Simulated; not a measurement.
# NbRu: properties at the relaxed cell

One table from this session's results is given with a row withheld; the runs are named, their logs left out.

Program: an electronic-structure code. Level of theory: DFT PBE, scalar-relativistic, plane waves, PAW. These are calculated values, not measurements.

**The system as given**

It takes space group P4/mmm (No. 123, tetragonal). Conventional cell: a = 3.059 Å, b = 3.059 Å, c = 3.417 Å, α = 90.00°, β = 90.00°, γ = 90.00°. Around Nb (site symmetry 4/mmm) lie 8 Ru at 2.76 Å and 4 Nb at 3.06 Å. Around Ru (site symmetry 4/mmm) lie 8 Nb at 2.76 Å and 4 Ru at 3.06 Å.

As a file:

```cif
data_structure
_symmetry_space_group_name_H-M 'P4/mmm'
_symmetry_Int_Tables_number 123
_cell_length_a 3.0590
_cell_length_b 3.0590
_cell_length_c 3.4168
_cell_angle_alpha 90.000
_cell_angle_beta 90.000
_cell_angle_gamma 90.000
_cell_volume 31.97
loop_
_atom_site_label
_atom_site_type_symbol
_atom_site_symmetry_multiplicity
_atom_site_Wyckoff_symbol
_atom_site_fract_x
_atom_site_fract_y
_atom_site_fract_z
_atom_site_occupancy
Nb1 Nb 1 a 0.00000 0.00000 0.00000 1
Ru1 Ru 1 d 0.50000 0.50000 0.50000 1
```

It is the result of an earlier relaxation at this level (volume 15.99 Å³/atom; gap on the mesh: none (metal)).

The first run:

input.yaml reads:

```yaml
crystal:
  lattice:
    - [3.0590372766, 0.0, 0.0]
    - [0.0, 3.0590372766, 0.0]
    - [0.0, 0.0, 3.4167861721]
  atoms:
    - { symbol: Nb, position: [0.0, 0.0, 0.0] }
    - { symbol: Ru, position: [0.5, 0.5, 0.5] }
basis:
  ecutwfc: 420
kpoints:
  mp_grid: { grid: [14, 14, 12] }
hamiltonian:
  xc: pbesol
scf:
  occupations: { method: gaussian, width: 0.1 }
output:
  forces: true
  stress: true
  eigenvalues: true
relax:
  adjacent_minimum: "off"
  f_tol: 0.005
  max_steps: 50
  cell: { stress_tol: 0.05 }
```

On the command line:

```
> dft run input.yaml --threads 1 --pin off --max-ram 2560MiB --backend cpu --events-out ev --progress --plain --runs-dir out
```

Among the steps run: The cell under PBEsol; The cell under PBE+D3(BJ); Relaxing with LDA; The cell under r2SCAN.

One of the session's tables, all rows but one given; the rest of the session is left out.

It belongs to the step «Relaxed cells side by side». 

```
functional  a (Å)  b (Å)  c (Å)  volume (Å³/atom)
       PBE  3.059  3.059  3.417             15.99
    PBEsol  3.025  3.025  3.383             15.48
PBE+D3(BJ)  3.028  3.028  3.385             15.52
       LDA  3.005  3.005  3.365             15.19
    r2SCAN      ?      ?      ?                 ?
```

Q: Estimate the row for r2SCAN from the others.

**Answer.** a (Å): 3.048; b (Å): 3.048; c (Å): 3.397; volume (Å³/atom): 15.78. In the column «a (Å)» it lies between PBE+D3(BJ) (3.028) and PBE (3.059).

Wall-clock times with 2 atoms in the input, where recorded: PBE cell relaxation, 41 s; PBEsol cell relaxation, 47 s; LDA cell relaxation, 48 s; PBE+D3(BJ) cell relaxation, 50 s; r2SCAN cell relaxation, 2 min. They ran on one thread of AMD EPYC 7R43 (Zen 3). This isn't a like-for-like benchmark. The hosts were shared with other jobs. The program was a development build.
